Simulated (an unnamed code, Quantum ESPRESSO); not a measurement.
This is a calculation of MnAlGe for the unnamed code.

input.yaml

```yaml
crystal:
  lattice:
    - [3.914, 0.0, 0.0]
    - [0.0, 3.914, 0.0]
    - [0.0, 0.0, 5.933]
  atoms:
    - { symbol: Ge, position: [0.0, 0.5, 0.72] }
    - { symbol: Ge, position: [0.5, 0.0, 0.28] }
    - { symbol: Mn, position: [0.5, 0.5, 0.0], spin: 4.0 }
    - { symbol: Mn, position: [0.0, 0.0, 0.0], spin: 4.0 }
    - { symbol: Al, position: [0.0, 0.5, 0.273] }
    - { symbol: Al, position: [0.5, 0.0, 0.727] }
kpoints:
  mp_grid: { grid: [7, 7, 5] }
scf:
  occupations: { method: fermi_dirac, width: 0.05 }
hamiltonian:
  xc: pbesol
  pseudopotentials: { kind: all_electron, lapw: { basis_error: 0.001 } }
magnetization:
  spin_polarized: true
output:
  forces: true
  stress: true
  eigenvalues: true
  populations: true
```

Potentials or basis: all-electron LAPW, scalar-relativistic.

The run is started by

```console
$ dft run input.yaml --threads 4 --pin off --max-ram 14336MiB --backend cpu --events-out ev --progress --plain --runs-dir out
```

Q: What does the same run look like in Quantum ESPRESSO 7.5? Potentials or basis there: GBRV 1.5 PBEsol, cutoff 612 eV.

A: As run (cutoffs and basis follow the program's own potentials, and thresholds, step limits or extra output files can differ):

The input pw.in:

```
&CONTROL
  calculation = 'scf'
  prefix = 'pwscf'
  outdir = './tmp'
  pseudo_dir = './pseudo'
  tprnfor = .true.
  tstress = .true.
  disk_io = 'low'
/
&SYSTEM
  ibrav = 0
  celldm(1) = 8
  nat = 6
  ntyp = 3
  ecutwfc = 45
  ecutrho = 360
  nbnd = 46
  occupations = 'smearing'
  smearing = 'fd'
  degauss = 0.00367493
  nspin = 2
  starting_magnetization(1) = 0
  starting_magnetization(2) = 0.2667
  starting_magnetization(3) = 0
/
&ELECTRONS
  conv_thr = 1.2d-09
  electron_maxstep = 120
  mixing_beta = 0.3
/
ATOMIC_SPECIES
Ge    72.6300 ge_pbesol_v1.4.uspp.F.UPF
Mn    54.9380 mn_pbesol_v1.5.uspp.F.UPF
Al    26.9815 al_pbesol_v1.uspp.F.UPF
CELL_PARAMETERS alat
  0.9245485064732   0.0000000000000   0.0000000000000
  0.0000000000000   0.9245485064732   0.0000000000000
  0.0000000000000   0.0000000000000   1.4014681371756
ATOMIC_POSITIONS crystal
Ge     0.0000000000    0.5000000000    0.7200000000
Ge     0.5000000000    0.0000000000    0.2800000000
Mn     0.5000000000    0.5000000000    0.0000000000
Mn     0.0000000000    0.0000000000    0.0000000000
Al     0.0000000000    0.5000000000    0.2730000000
Al     0.5000000000    0.0000000000    0.7270000000
K_POINTS automatic
7 7 5 0 0 0
```

Contents of pp_density.in:

```
&INPUTPP
  prefix = 'pwscf'
  outdir = './tmp'
  filplot = 'density.dat'
  plot_num = 0
/
&PLOT
  nfile = 1
  filepp(1) = 'density.dat'
  iflag = 3
  output_format = 6
  fileout = 'density.cube'
/
```

File pp_potential.in:

```
&INPUTPP
  prefix = 'pwscf'
  outdir = './tmp'
  filplot = 'potential.dat'
  plot_num = 11
/
&PLOT
  nfile = 1
  filepp(1) = 'potential.dat'
  iflag = 3
  output_format = 6
  fileout = 'potential.cube'
/
```

Contents of pp_spin.in:

```
&INPUTPP
  prefix = 'pwscf'
  outdir = './tmp'
  filplot = 'spin.dat'
  plot_num = 6
/
&PLOT
  nfile = 1
  filepp(1) = 'spin.dat'
  iflag = 3
  output_format = 6
  fileout = 'spin.cube'
/
```

Potentials or basis: GBRV 1.5 PBEsol.

Launch:

```bash
$ OMP_NUM_THREADS=1 mpirun -n 2 pw.x -nk 2 -in pw.in > pw.out
$ OMP_NUM_THREADS=1 mpirun -n 1 pp.x -in pp_density.in > pp_density.out
$ OMP_NUM_THREADS=1 mpirun -n 1 pp.x -in pp_potential.in > pp_potential.out
$ OMP_NUM_THREADS=1 mpirun -n 1 pp.x -in pp_spin.in > pp_spin.out
```

Both were run:

|  | unnamed code | Quantum ESPRESSO |
| --- | --- | --- |
| Pressure | -5.5 GPa | -5.6 GPa |
| Largest force | 0.762 eV/Å | 0.779 eV/Å |
| Net moment | 3.45 μB per cell | 3.49 μB per cell |
| Absolute moment | 3.93 μB per cell | 4.01 μB per cell |

Where the unnamed code's input types no cutoff or centring, it takes its own default and a Γ-centred mesh.

The magnetic state is the one that the start led to; the real crystal's order can differ.

Pressure is positive in compression.

Wall time with 6 atoms in the input: PBEsol single point in the unnamed code, 96 s on 4 threads of AMD EPYC 7R43 (Zen 3). The unnamed code was a development build.
